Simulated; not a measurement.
RbYS$_{2}$

```
CELL_PARAMETERS angstrom
2.02220 1.16752 7.60890
-2.02220 1.16752 7.60890
0.00000 -2.33504 7.60890
ATOMIC_POSITIONS crystal
Rb 0.00000 0.00000 0.00000
Y 0.50000 0.50000 0.50000
S 0.23090 0.23090 0.23090
S 0.76910 0.76910 0.76910
```

Atom numbers follow the list: Rb1, Y2, S3, S4.

The structure is an experimental refinement, used without relaxation.

Levels of theory: DFT, PBE, all-electron LAPW, scalar-relativistic; DFT, PBE, PAW with the program's default frozen-core files, scalar-relativistic; DFT, PBE, all-electron PAW with datasets made for the crystal, scalar-relativistic.

For LAPW: a Γ-centred 8×8×8 k mesh, Fermi–Dirac smearing of 0.01 eV, basis error target 0.5 meV/atom, no spin polarisation. PAW takes a cutoff of 420 eV at this cell. The crystal-made all-electron datasets (AE datasets) take a cutoff of 220 eV at this cell. The runs share mesh, smearing and spin set-up. Values come from LAPW unless marked.

Spin–orbit coupling is left out, which moves gradients at and beside heavy atoms by some per cent and at worst by a factor of two.

```yaml
Löwdin_charges_with_0.13_e_of_the_cell_spilling_out_of_the_atomic_basis_so_their_sizes_and_signs_hang_on_that_basis: Rb1 0.76, Y2 0.76, S3 -0.69 e
Pressure_at_this_cell: 1.34 GPa
Band_gap: 2.31 eV, indirect from Γ to F (0.5, 0, 0.5)
Largest_force: 0.078 eV/Å on S3
Bader_charges_from_the_PAW_run: Rb1 +0.78, Y2 +1.96, S3 -1.37 e
Field_gradients_Vzz_crystal-made_datasets: Rb1 -6.48 (η = 0.00), Y2 2.27 (η = 0.00), S3 -0.05 (η = 0.00) in 10²¹ V/m²
Volume_per_atom: 26.95 Å³
```

(1) Predict this quantity. Stress xx, yy, zz (compression positive).

(2) Give the computed value. Smallest direct gap on the path.

## Answers

(1) 1.36, 1.36, 1.31 GPa.

(2) 2.96 eV.

Run times: 3 timed runs behind this (inputs of 4 atoms) took 25 to 53 s of wall time each, on one thread (processor not recorded). The program was a development build.
